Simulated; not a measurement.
Runs of the program on SiO2. It takes space group I-42d (No. 122, tetragonal). The conventional cell has a = 4.955 Å, b = 4.955 Å, c = 7.311 Å, α = 90.00°, β = 90.00°, γ = 90.00°. Around Si (site symmetry -4) lie 4 O at 1.61 Å. Around O (site symmetry 2) lie 2 Si at 1.61 Å. The cell comes from a database or a generator and needn't be the stable form of this composition.

```csv
potentials or basis,cutoff (eV),gap on the mesh (eV),pressure (GPa),largest force (eV/Å)
SPMS NC,1034,5.96,4.0,0.23
NC,1240,(b),4.6,0.27
JTH PAW,1380,5.92,2.9,0.14
PseudoDojo standard (PBE files),1143,5.96,4.0,0.23
built-in PAW,420,5.92,(a),0.27
```

Alike in all rows: task band structure; level PBE; no spin polarisation; cell as given; k mesh 8 × 8 × 8; smearing fermi-dirac 0.05 eV.

Q: Estimate the missing entries.

A: (a) 4.4; (b) 5.93.

Time and hardware: 5 timed runs behind this (PBE band structure; inputs of 6 atoms) needed 27 s to 1.9 min of wall time each (median 71 s), on 2 threads of Arm Neoverse V2. The hosts were shared with other jobs. The program was a development build.
